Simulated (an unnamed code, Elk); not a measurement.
# Convergence of Y

```
Y
1.0
     3.65150    0.00000    0.00000
    -1.82575    3.16229    0.00000
     0.00000    0.00000    5.74740
Y
2
Cartesian
  0.0000 2.1082 1.4368
  1.8257 1.0541 4.3106
```

Atoms are numbered in the order listed.

Conventional cell: a = 3.651 Å, b = 3.651 Å, c = 5.747 Å, α = 90.00°, β = 90.00°, γ = 120.00°. Y (atom 1) is surrounded by 12 Y at 3.56 to 3.65 Å.

The cell is COD entry 1539818, as deposited and not checked against the literature; nothing was relaxed.

Sphere radii of the base run: Y 2.60 bohr.

Level of theory: DFT, PBE, all-electron APW+lo, Dirac cores, scalar-relativistic bands in Elk 11.2.3 with local patches.

Settings: a Γ-centred 9×9×5 k mesh, Fermi–Dirac smearing of 0.0544 eV, R·Kmax = 8 on the mean sphere radius, lmax = 10, no spin polarisation; the unnamed code's LAPW agrees with Elk's plain run of this crystal in finding no gap (where the two part, Elk's levels and gaps are left out). One setting is then changed at a time.

```
      k mesh  free energy less the base's (meV/atom)  Vzz Y1 (10²¹ V/m²)  Y1 1s below the Fermi level (eV)  charge in the sphere of Y1 (e)  loops  basis size at Γ
9×9×5 (base)                                     0.0                2.87                          16855.07                          36.764     16              247
       2×2×1                                    -598                6.82                          16855.05                          36.802     16              247
       4×4×2                                    19.9                0.80                          16855.16                          36.753     16              247
       7×7×4                                    -3.8                2.64                          16855.08                          36.762     16              247
     13×13×7                                     0.4                2.81                          16855.07                          36.763     16              247
```

Wall-clock with 2 atoms in the input: unnamed code, 19 s, on one thread of Arm Neoverse processors (where recorded). Time covers all that its run computed. Some hosts were shared, and the unnamed code was a development build.
